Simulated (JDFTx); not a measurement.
Si in JDFTx: the effect of exact exchange share

Crystal: Si.

```
Si
1.0
     0.00000    2.72185    2.72185
     2.72185    0.00000    2.72185
     2.72185    2.72185    0.00000
Si
2
Direct
  0.50000 0.50000 0.50000
  0.75000 0.75000 0.75000
```

Alike in all runs:

```yaml
Program: JDFTx 1.7.0 (patched build)
Task: single point
Potentials_or_basis: PseudoDojo-SR-PBE-0.5-standard with smoothed tails
Cutoff: 490 eV
Density_cutoff: 3918 eV
k_mesh: 3 × 3 × 3
Occupations: fermi-dirac, width 0.05 eV
Spin: no spin polarisation
```

```tsv
exact exchange share	functional	gap on the mesh (eV)	pressure (GPa)
0.1	PBE0 (exact-exchange share 0.1)	1.26	2.7
0.2	PBE0 (exact-exchange share 0.2)	1.83	2.2
0.25	PBE0 (exact-exchange share 0.25)	?	?
0.3	PBE0 (exact-exchange share 0.3)	2.42	1.8
0.4	PBE0 (exact-exchange share 0.4)	3.01	1.4
```

Question: What does the run with exact exchange share 0.25 give?

Answer: gap on the mesh 2.12 eV; pressure 2.0 GPa.

Worked out: A straight line through the other rows of the gap on the mesh, of slope 5.84 eV per unit of exact exchange share, gives 2.13 eV, against the run's 2.12. A straight line through the other rows of the pressure, of slope -4.3 GPa per unit of exact exchange share, gives 2.0 GPa, against the run's 2.0.

Caveats: all runs use coarse meshes; the hybrid runs on potentials with a model core; the potentials were made for another functional, which shifts forces and pressure; an odd mesh through Γ misses points on the zone boundary, where band edges often lie; the empty levels aren't tightly converged (some runs).

Timing: 5 timed runs behind this (PBE0 single point; inputs of 2 atoms) needed 2.7 to 4.9 min of wall time each (median 4.4 min), on one thread of Arm Neoverse V1. Launch command: `jdftx -c 1 -i Si.in -o Si.out`. The hosts were shared with other jobs, which can slow a run.
